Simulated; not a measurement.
A sound run on TiPt (Pm-3m), total moment held at 1.5 μB (DFT, LDA, PAW with the program's default frozen-core files, scalar-relativistic):

```yaml
crystal:
  lattice:
    - [3.192, 0.0, 0.0]
    - [0.0, 3.192, 0.0]
    - [0.0, 0.0, 3.192]
  atoms:
    - { symbol: Ti, position: [0.5, 0.5, 0.5], spin: 0.75 }
    - { symbol: Pt, position: [0.0, 0.0, 0.0], spin: 0.75 }
magnetization:
  spin_polarized: true
  initial_magnetization: 1.5
  spin_locking: { lock_magnetization: hard }
kpoints:
  mp_grid: { grid: [10, 10, 10] }
scf:
  occupations: { method: fermi_dirac, width: 0.08 }
  lower_state_search: "off"
hamiltonian:
  xc: lda
  pseudopotentials: { kind: paw }
output:
  forces: true
  stress: true
  eigenvalues: true
```

It converged in 10 iterations. Site moments (μB): Ti1 0.91, Pt2 0.29. Cell moment 1.50 μB. Pressure -11.40 GPa.

The input is then changed, output keys apart:

```diff
-  mp_grid: { grid: [10, 10, 10] }
+  mp_grid: { grid: [12, 12, 12] }
```

Problem. What does the program do with it?

Solution. The run converged. Free energy -14696.6181 eV against -14696.6218 eV, cell moment 1.50 μB, pressure -11.46 GPa.
```
Warning: output.stress: scf.convergence.dr2_threshold = 1e-7 eV (the SCF's general default) is looser than the 2e-10 eV advised for a printed stress (1e-10 eV for each atom of the cell: 2). What an SCF threshold leaves in a stress goes as its square root, and in the free energy as the threshold itself, and one threshold admits the most on a small cell: of the crystals measured, under no hybrid fun …
Engine: dft
Pseudopotentials: kind: paw
Pseudopotential: Ti, paw, valence charge 12, recommended cutoff 420 eV (normal), Ti.paw
Pseudopotential: Pt, paw, valence charge 18, recommended cutoff 420 eV (normal), Pt.paw
Functional definition: SPW92
  exchange = slater_x
  correlation = pw_c
Crystal: 2 atoms, lattice volume = 32.523 Å³
Basis set: ecut = 420 eV, 619 PW (Γ)
Bands: 20, of which v1, the nominal top of the filled ones, is band 15 counted from 1 (14 counted from 0)
Symmetry: 48 space group operations
Space group: Pm-3m (ITA 221), of the structure as read, at distance tolerance 3.2e-5 Å
Magnetic group: BNS 221.92 (UNI 1594), of the structure as read, at distance tolerance 3.2e-5 Å
k-points: 84 of 1728
Non-local potential: Ti, projectors of the file, l = 0: 3, l = 1: 2, l = 2: 3, l = 3: 1
Non-local potential: Pt, projectors of the file, l = 0: 3, l = 1: 2, l = 2: 2, l = 3: 1
PAW form: soft (Blöchl's): semilocal exchange-correlation on the pseudo side does not see the compensation charge
PAW frozen core: Ti, regenerated for the run's functional, and the local potential with it (the file was generated under x = pbe(κ = 0.804, μ = 0.2195149727645171), c = pbe(β = 0.06672455060314922))
[...]
  E_ewald      = -3776.504524
  E_core_change = 0.789820  (= ΣΔE_core)
  E_smearing   = -0.053295  (= −TS)
  E_closure    = 0.000000  (closes the sum)
  Σ components = -14696.618082   (vs F -14696.618082, Δ=0.00e0)
--- Forces (eV/Å), atoms counted from 1 ---
  atom   1  Ti     0.00000000     0.00000000    -0.00000000
  atom   2  Pt    -0.00000000    -0.00000000    -0.00000000
  max |Σ_I F_I| component: 7.23e-30 eV/Å
--- Stress (GPa, compression-positive) ---
      -11.459819       0.000000       0.000000
        0.000000     -11.459819       0.000000
        0.000000       0.000000     -11.459819
  P = ⅓ Tr σ = -11.4598 GPa (-114.598 kbar)
--- Band table (eV; the first three rows and the last of 168) ---
  k-point 0 ↑: bands = ["-80.9893", "-39.1654", "-35.0903", "-35.0903", "-35.0903", "-15.6410", "-15.6410", "-15.6410", "9.2231", "12.2795", "12.2795", "14.9229", "14.9229", "14.9229", "18.4115", "18.4115", "20.0414", "20.0414", "20.0414", "25.2477"]
  k-point 1 ↑: bands = ["-80.9892", "-39.1648", "-35.0931", "-35.0900", "-35.0900", "-15.6524", "-15.6406", "-15.6406", "9.3545", "12.3312", "12.3641", "14.8951", "14.8951", "14.9549", "18.3158", "18.4439", "19.8271", "19.8271", "19.9878", "24.6399"]
  k-point 2 ↑: bands = ["-80.9890", "-39.1632", "-35.1008", "-35.0892", "-35.0892", "-15.6832", "-15.6394", "-15.6394", "9.7350", "12.4800", "12.6044", "14.8206", "14.8206", "15.0457", "18.0475", "18.5134", "19.3378", "19.3378", "19.8383", "23.3032"]
  k-point 83 ↓: bands = ["-80.8449", "-38.2939", "-34.9658", "-34.9658", "-34.9658", "-14.9521", "-14.9521", "-14.9521", "13.4325", "13.4325", "13.4325", "16.4424", "16.4424", "16.4424", "16.6770", "16.6770", "20.8182", "20.8182", "21.8343", "26.5307"]
```

Cost: of two timed runs behind this (inputs of 2 atoms), the shorter took 4.7 s of wall time and the longer 6.9 s, on one thread of Arm Neoverse V1. Launch command: `dft run input.yaml --threads 1 --pin off --max-ram 3072MiB --backend cpu --events-out ev --progress --plain --runs-dir out`. The hosts were shared with other jobs. The program was a development build.
